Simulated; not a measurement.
# MnPd (Pm-3m): relaxation of cell and atoms with RPBE+D3(BJ)

Aim: the relaxation of cell and atoms of MnPd with RPBE+D3(BJ).

Program: an electronic-structure code. These are calculated values, not measurements. Logs are shortened: lines on timing, memory, paths and dates and some standing lists are left out, and cuts for length are marked.

**1. The crystal as given**

It takes space group Pm-3m (No. 221, cubic). Conventional cell: a = 3.110 Å, b = 3.110 Å, c = 3.110 Å, α = 90.00°, β = 90.00°, γ = 90.00°. Around Pd (site symmetry m-3m) lie 8 Mn at 2.69 Å. Mn (site symmetry m-3m) is surrounded by 8 Pd at 2.69 Å.

The cell comes from a database or a generator and needn't be the stable form of this composition.

**2. Relaxation of cell and atoms, RPBE+D3(BJ), collinear spin, ferromagnetic start**

File input.yaml:

```yaml
crystal:
  lattice:
    - [3.11012508, 0.0, 0.0]
    - [0.0, 3.11012508, 0.0]
    - [0.0, 0.0, 3.11012508]
  atoms:
    - { symbol: Pd, position: [0.5, 0.5, 0.5] }
    - { symbol: Mn, position: [0.0, 0.0, 0.0], spin: 4.0 }
hamiltonian:
  xc: rpbe
  pseudopotentials: { kind: paw }
  dispersion: d3bj
magnetization:
  spin_polarized: true
kpoints:
  mp_grid: { grid: [9, 9, 9] }
scf:
  occupations: { method: fermi_dirac, width: 0.05 }
output:
  forces: true
  stress: true
  eigenvalues: true
relax:
  f_tol: 0.01
  max_steps: 40
  cell: { stress_tol: 0.05 }
```

Potentials or basis: built-in PAW.

Started as:

```bash
dft run input.yaml --threads 2 --pin off --max-ram 5632MiB --backend cpu --events-out ev --progress --plain --runs-dir out
```

Log:

```text
Warning: RAYON_NUM_THREADS=2 ignored (pool sized by the plan → 2); use --threads N
Engine: dft, aarch64-unknown-linux-gnu
Pseudopotentials: kind: paw
Pseudopotential: Pd, paw, valence charge 18, recommended cutoff 420 eV (normal), Pd.paw
Pseudopotential: Mn, paw, valence charge 15, recommended cutoff 420 eV (normal), Mn.paw
Functional definition: RPBE
  parameter kappa = 0.804
  parameter beta = 0.06672455060314922
  exchange = rpbe_x(kappa = kappa, mu = beta*pi^2/3)
  correlation = pbe_c(beta = beta)
Crystal: 2 atoms, lattice volume = 30.084 Å³
Basis set: ecut = 420 eV, 619 PW (Γ), exchange–correlation on 48×48×48 points (8 copies of the dense FFT grid, shifted against one another)
Bands: 23, of which v1, the nominal top of the filled ones, is band 17 counted from 1 (16 counted from 0)
Symmetry: 48 space group operations
Space group: Pm-3m (ITA 221), of the structure as read, at distance tolerance 3.1e-5 Å
Magnetic group: BNS 221.92 (UNI 1594), of the structure as read, at distance tolerance 3.1e-5 Å
k-points: 35 of 729
Non-local potential: Pd, projectors of the file, l = 0: 2, l = 1: 2, l = 2: 2, l = 3: 1
Non-local potential: Mn, projectors of the file, l = 0: 3, l = 1: 2, l = 2: 3, l = 3: 1
PAW form: soft (Blöchl's): semilocal exchange-correlation on the pseudo side does not see the compensation charge
PAW frozen core: Pd, regenerated for the run's functional, and the local potential with it (the file was generated under x = pbe(κ = 0.804, μ = 0.2195149727645171), c = pbe(β = 0.06672455060314922))
PAW frozen core: Mn, regenerated for the run's functional, and the local potential with it (the file was generated under x = pbe(κ = 0.804, μ = 0.2195149727645171), c = pbe(β = 0.06672455060314922))
PAW one-centre angular grid: Pd, 590 points (default); XC on 64 Gauss nodes
PAW one-centre angular grid: Mn, 590 points (default); XC on 64 Gauss nodes
Initial density: superposition of atomic densities (chi_scale 0.1, normalization cell)
Starting moments: Σ|m| = 4 μB on 1 of 2 sites
Initial wavefunctions: pseudopotential atomic-orbital guess
Functional: x = rpbe, c = pbe(β = 0.06672455060314922)
SCF iter   1: F=—  HF=-10890.733227 eV  |F-HF|=—  |Δ(HF+E_count)|=         —  Δρ=1.30e-1 (↑8.44e-2 ↓1.30e-1)  dr2=1.87e1  dr2_m=2.98e-1  M=4.462 μB ∫|m|=4.479 μB  β_m=0.30  ethr=3.10e-3  ⟨swp⟩=4.9  Hψ=6166  notcnv=0
Mixer restart at iter 1: flushing history
preconditioner: auto → none  [metal: Δε(μ)=0.042 eV  Ē_g=8.220 eV  σ=0.050 eV  W_gap=0.20  n_scr=6 (ndim 8)  ℏωp=27.9 eV  f_vac=0.000  D(μ)=1.72/eV (n_scr^D=18)  sad-step TF]
SCF iter   2: F=—  HF=-10889.352210 eV  |F-HF|=—  |Δ(HF+E_count)|=    1.38e0  Δρ=4.94e-2 (↑2.79e-2 ↓4.94e-2)  dr2=2.39e0  dr2_m=8.09e-2  M=4.378 μB ∫|m|=4.414 μB  β_m=0.37  ethr=3.10e-3  ⟨swp⟩=2.9  Hψ=3666  notcnv=0  defer=41
SCF iter   3: F=—  HF=-10889.117290 eV  |F-HF|=—  |Δ(HF+E_count)|=   2.35e-1  Δρ=1.85e-2 (↑1.85e-2 ↓1.31e-2)  dr2=9.96e-2  dr2_m=2.98e-2  M=4.347 μB ∫|m|=4.406 μB  β_m=0.48  ethr=3.10e-3  ⟨swp⟩=2.3  Hψ=2830  notcnv=0  defer=46
SCF iter   4: F=—  HF=-10889.135548 eV  |F-HF|=—  |Δ(HF+E_count)|=         —  Δρ=1.02e-2 (↑5.25e-3 ↓1.02e-2)  dr2=1.88e-2  dr2_m=1.05e-2  M=4.388 μB ∫|m|=4.459 μB  β_m=0.48  ethr=3.02e-4  ⟨swp⟩=2.4  Hψ=3208  notcnv=0  defer=49
[... 93 lines left out ...]
basis re-selected at this cell: Δ(F+E_penalty+E_count) = -3.358e-9 eV, ΔP = +0.000 GPa vs the last step (what re-selecting the basis moved, of the pressure what is left beyond the Pulay correction that the steps carried, after the strain that the cell walked since its last selection, with what the two solves' SCF thresholds leave and, on support functions, any second-order correction that the steps lacked; it is no measure of the basis error at this ecutwfc). This SCF's stress stands 1.77e-4 GPa from its target on what of the cell is left free (relax.cell.stress_tol is 5.00e-2 GPa) and its largest allowed force component is 5.26e-30 eV/Å (relax.f_tol is 1.00e-2 eV/Å): within both
SCF converged after 7 iterations
Magnetization: 4.2978 μB (18.6489 up, 14.3511 down)
Absolute magnetization: 4.3577 μB (∫|ρ↑−ρ↓|, with the PAW one-centre terms)
Spin contamination: 0.0695 ħ² per cell (⟨S²⟩ above its minimum at these occupations)
Per-site moments (μB) at R_I (Å): [(0.4181352625865284, 1.059995754317887), (3.7183580524322366, 1.059995754317887)]
Free energy (F): -10889.463092 eV
Harris-Foulkes:  -10889.463092 eV  (|F-HF|=3.64e-12)
Internal energy: -10889.450541 eV  (E = F + TS)
E sigma→0 (E₀):  -10889.456817 eV
Entropy (-TS):   -0.012551 eV (-6.276 meV/atom)
Fermi energy:    20.742513 eV
--- Per-component energies (eV) ---
  E_band       = -298.250944
  E_kinetic    = 821.089359
  E_local      = -3383.155777  (includes V_loc(G=0)·N_el)
  E_nonlocal   = 462.750655
  E_hartree    = 1396.520606
  E_xc         = -284.276627
  E_vxc        = -359.195714  (∫ρ·V_xc dr)
  E_paw        = -5066.449802  (= ΣΔE_a)
  E_vpaw       = -632.780746  (= ΣTr[D̂ρ^β])
  E_aug_tail   = 0.000144  (compensation charges beyond the density's cutoff)
  E_ewald      = -4830.396959
  E_disp       = -5.373610  (pairwise vdW)
  E_core_change = -0.158529  (= ΣΔE_core)
  E_smearing   = -0.012551  (= −TS)
  E_closure    = 0.000000  (closes the sum)
  Σ components = -10889.463092   (vs F -10889.463092, Δ=0.00e0)
--- Forces (eV/Å), atoms counted from 1 ---
  atom   1  Pd    -0.00000000    -0.00000000     0.00000000
  atom   2  Mn     0.00000000    -0.00000000    -0.00000000
  max |Σ_I F_I| component: 6.31e-30 eV/Å
--- Stress (GPa, compression-positive) ---
        0.000177      -0.000000      -0.000000
       -0.000000       0.000177       0.000000
       -0.000000       0.000000       0.000177
  P = ⅓ Tr σ = 0.0002 GPa (0.002 kbar)
--- Band table (eV; the first three rows and the last of 70) ---
  k-point 0 ↑: bands = ["-64.6596", "-60.5715", "-30.3859", "-30.3859", "-30.3859", "-29.2102", "-29.2102", "-29.2102", "11.7852", "14.3019", "14.3019", "16.9956", "16.9956", "16.9956", "18.8908", "18.8908", "20.1129", "20.1129", "20.1129", "29.0597", "29.0597", "29.0597", "36.3082"]
  k-point 1 ↑: bands = ["-64.6587", "-60.5711", "-30.3941", "-30.3818", "-30.3818", "-29.2212", "-29.2131", "-29.2131", "12.0346", "14.4126", "14.4513", "16.9824", "16.9824", "17.0750", "18.7470", "18.9463", "19.8494", "19.8494", "20.0142", "27.8187", "29.6121", "29.6121", "36.1543"]
  k-point 2 ↑: bands = ["-64.6564", "-60.5702", "-30.4151", "-30.3714", "-30.3714", "-29.2490", "-29.2206", "-29.2206", "12.7397", "14.7322", "14.8440", "16.9616", "16.9616", "17.3039", "18.3427", "19.1038", "19.2482", "19.2482", "19.7364", "25.4116", "31.0704", "31.0704", "35.7684"]
  k-point 34 ↓: bands = ["-64.2649", "-56.4543", "-30.0626", "-30.0615", "-30.0615", "-25.2446", "-25.2446", "-25.2432", "15.6627", "15.7553", "15.7553", "18.7842", "18.7842", "19.3081", "20.0369", "20.0369", "23.3871", "23.3871", "27.8657", "29.1927", "29.1927", "30.1136", "31.1124"]
--- Relaxed structure (5 steps of the walk, 5 accepted, 2 SCFs on fresh bases) ---
  F+E_penalty+E_count = -10889.46309250 eV   max|allowed force component| = 5.259e-30 eV/Å   (the final SCF, on the basis selected at the relaxed cell)
  cell:  # Å, volume = 26.1245 Å³
    - [2.967218589552933, 1.1575641436577448e-33, 5.456801509097168e-34]
    - [8.967611303553067e-34, 2.967218589552933, -2.5679065925163143e-34]
    - [7.703719777548943e-34, -2.5679065925163143e-34, 2.967218589552933]
  atoms:
    - { symbol: Pd, position: [0.49999999999999994, 0.49999999999999994, 0.49999999999999994] }
    - { symbol: Mn, position: [1.8577355201294655e-34, 6.127947028217012e-36, 5.1603764448042595e-36] }
```

It took 11 s on 2 threads of Arm Neoverse V2, shared host; peak memory 0.33 GiB.

Results:

```yaml
Free_energy: -10889.4631 eV
Relaxed_volume: 13.06 Å³/atom
Relaxed_cell: a = 2.967 Å, b = 2.967 Å, c = 2.967 Å, α = 90.00°, β = 90.00°, γ = 90.00°
Space_group_after_relaxing_to_0.05_Å: Pm-3m (No. 221)
Energy_gained_by_relaxing: 159.1 meV/atom
Ionic_steps: 7
Pressure_after_relaxing: 0.0 GPa
Band_gap_on_the_k_mesh: none (metal or under the smearing width)
Net_moment: 4.30 μB per cell
Absolute_moment: 4.36 μB per cell
Site_moments: Pd +0.42; Mn +3.72 μB
```

Step by step:
```csv
step,energy change (eV),largest force (eV/Å),volume (Å³)
1,0.0000,0.0000,30.08
2,-0.3207,0.0000,25.90
3,-0.3217,0.0000,26.18
4,-0.3219,0.0000,26.12
5,-0.3182,0.0000,26.12
6,-0.3182,0.0000,26.12
7,-0.3182,0.0000,26.12
```

Final structure:
```
CELL_PARAMETERS angstrom
2.96722 0.00000 0.00000
0.00000 2.96722 0.00000
0.00000 0.00000 2.96722
ATOMIC_POSITIONS crystal
Pd 0.50000 0.50000 0.50000
Mn 0.00000 0.00000 0.00000
```

Levels at points of the mesh, in eV from the Fermi level:
Spin up:
```csv
k point,band 15,band 16,band 17,band 18,band 19,band 20,band 21,band 22,band 23
"(0.00, 0.00, 0.00)",-1.85,-1.85,-0.63,-0.63,-0.63,8.32,8.32,8.32,15.57
```
Spin down:
| k point | band 10 | band 11 | band 12 | band 13 | band 14 | band 15 | band 16 | band 17 | band 18 | band 19 |
| --- | --- | --- | --- | --- | --- | --- | --- | --- | --- | --- |
| (0.00, 0.00, 0.00) | -5.64 | -5.64 | -2.88 | -2.88 | -2.88 | 1.18 | 1.18 | 2.45 | 2.45 | 2.45 |

Caveat: the plane-wave basis is chosen anew once the cell has moved, so the energies of steps on either side of that aren't comparable; pairwise dispersion overbinds metals, which lowers pressure and volume; the PAW data sets come from PBE, with cores solved anew for the run's functional, which leaves a small shift of forces and pressure.
